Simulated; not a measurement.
## V: the effect of functional

Crystal: V.

```
V
1.0
     2.62154    0.00000    0.00000
    -1.31077    2.27032    0.00000
     0.00000    0.00000    4.75462
V
2
Cartesian
  0.0000 1.5135 1.1887
  1.3108 0.7568 3.5660
```

This isn't the form of V at room conditions, which is bcc.

The cell isn't the ideal one: volume scaled by 1.02.

Alike in all runs:

```yaml
Program: an electronic-structure code
Task: single point
Potentials_or_basis: all-electron LAPW, scalar-relativistic
Basis_error_allowed: 0.001 eV/atom
k_mesh: 12 × 12 × 6
Occupations: fermi-dirac, width 0.05 eV
Spin: collinear spin, ferromagnetic start
Starting_moments: "[2.0, 2.0] μB"
```

```csv
functional,cutoff,pressure (GPa)
LDA,257 eV (chosen from the basis error),-15.7
PBEsol,258 eV (chosen from the basis error),?
r2SCAN,258 eV (chosen from the basis error),-6.4
```

Problem. What does the run with functional PBEsol give?

Solution. Pressure -10.3 GPa.

Caveats: the starting moments weren't kept.

Time and hardware: 3 timed runs behind this (inputs of 2 atoms) took 16 to 52 s of wall time each, on 2 threads of Arm Neoverse V1 or Arm Neoverse V2. The hosts were shared, and the program was a development build.
